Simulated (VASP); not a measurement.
The system is LaAs.

```
La As
1.0
     0.00000    3.07550    3.07550
     3.07550    0.00000    3.07550
     3.07550    3.07550    0.00000
La As
1 1
Direct
  0.50000 0.50000 0.50000
  0.00000 0.00000 0.00000
```

| Property | Result |
| --- | --- |
| Program | VASP 6.6.1 |
| Task | single point |
| Functional | PBEsol |
| Potentials or basis | VASP PAW PBE potentials, release 64 (La, As) |
| Cutoff | 900 eV |
| k mesh | 9 × 9 × 9 |
| Occupations | gaussian, width 0.02 eV |
| Spin | no spin polarisation |

On this cell: pressure -1.3 GPa; largest force zero by symmetry; band gap on the k mesh none (metal or under the smearing width).

The same run follows on a disturbed copy (grid = ENCUT=900 k=9x9x9 ISMEAR=0 SIGMA=0.02 PREC=Accurate EDIFF=1e-08 LREAL=False ADDGRID=False LASPH=True; atoms moved at random, drawn with an rms of 0.1 Å):

```
CELL_PARAMETERS angstrom
0.00000 3.07550 3.07550
3.07550 0.00000 3.07550
3.07550 3.07550 0.00000
ATOMIC_POSITIONS crystal
La 0.49582 0.51850 0.50506
As 0.99626 0.01769 0.99418
```

Question: What does the disturbed cell give?

Answer: The energy (extrapolated to zero smearing) moves by +1.5 meV/atom; pressure -1.3 GPa; largest force 0.120 eV/Å; band gap on the k mesh none (metal or under the smearing width).

Forces in eV/Å, atoms in the order of the input:
```
La  -0.088 -0.081 -0.003
As   0.088  0.081  0.003
```

Stress tensor (GPa, compression positive):
```
-1.25 -0.04  0.00
-0.04 -1.27  0.00
 0.00  0.00 -1.34
```

Caveats: the PAW data sets were made with another functional, which shifts forces and pressure a little.

Run times: of two timed runs behind this (PBEsol single point; inputs of 2 atoms), the shorter took 1.9 min of wall time and the longer 20 min, on one MPI rank of Intel Xeon Platinum 8259CL (Skylake/Cascade Lake). Launch command: `mpirun -np 1 vasp_std > vasp.out`. The hosts were shared with other jobs.
